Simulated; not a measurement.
How much do the gradients of Rb2TaF7 depend on the method?

Cell: a Materials Project structure (computed, not necessarily an observed phase).

Space group Pmmn:1 (No. 59); a = 5.8237, b = 5.8890, c = 10.4652 Å.

| site | Wyckoff | site symmetry | x | y | z |
| --- | --- | --- | --- | --- | --- |
| Rb1 | 2b | mm2 | 0.0000 | 0.5000 | 0.3624 |
| Rb3 | 2a | mm2 | 0.0000 | 0.0000 | 0.9944 |
| Ta | 2b | mm2 | 0.0000 | 0.5000 | 0.7561 |
| F7 | 8g | 1 | 0.7560 | 0.2840 | 0.7982 |
| F15 | 2b | mm2 | 0.0000 | 0.5000 | 0.9492 |
| F17 | 4e | m.. | 0.0000 | 0.2969 | 0.6075 |

One atom of each set is listed.

First run. The numbers come from a DFT calculation (PBE, plane waves and PAW, scalar-relativistic, 420 eV cutoff, Γ-centred 4×4×2 k-points, Fermi–Dirac smearing 0.02 eV).

```json
{"site": "Rb1", "V_zz (10²¹ V/m²)": "-3.81", "η": "0.05"}
{"site": "Rb3", "V_zz (10²¹ V/m²)": "-0.42", "η": "0.74"}
{"site": "Ta", "V_zz (10²¹ V/m²)": "15.56", "η": "0.87"}
{"site": "F7", "V_zz (10²¹ V/m²)": "7.09", "η": "0.58"}
{"site": "F15", "V_zz (10²¹ V/m²)": "8.48", "η": "0.06"}
{"site": "F17", "V_zz (10²¹ V/m²)": "8.21", "η": "0.53"}
```

Second run. The same atoms and settings, except that the functional is r2SCAN and the cutoff is 500 eV.

Question: Given the first result, estimate the second.

Answer: 

```csv
site,V_zz,η,change of V_zz
Rb1,-4.04,0.11,-0.23
Rb3,-0.46,0.72,-0.04
Ta,15.76,0.88,+0.20
F7,7.32,0.59,+0.23
F15,8.75,0.06,+0.27
F17,8.45,0.54,+0.24
```

The largest change of V_zz is on F15, from 8.48 to 8.75. In per cent, |V_zz| changes by +6 on Rb, +1 on Ta, +3 on F (all sites that start above 0.5).

Without spin–orbit coupling the gradients at and beside Ta can be off by some per cent, at some sites by more. With these PAW files V_zz is typically within 2 to 3 % of all-electron values, but misses above 10 % occur on Ta.

Timing: of two timed runs behind this (inputs of 20 atoms), the shorter needed 32 s of wall time and the longer 68 s, on one thread of Intel Xeon Platinum 8559C (Emerald Rapids). Launch command: `dft run input.yaml --threads 1 --pin off --max-ram 2560MiB --backend cpu --events-out ev --progress --plain --runs-dir out`. The hosts were shared, and the program was a development build.
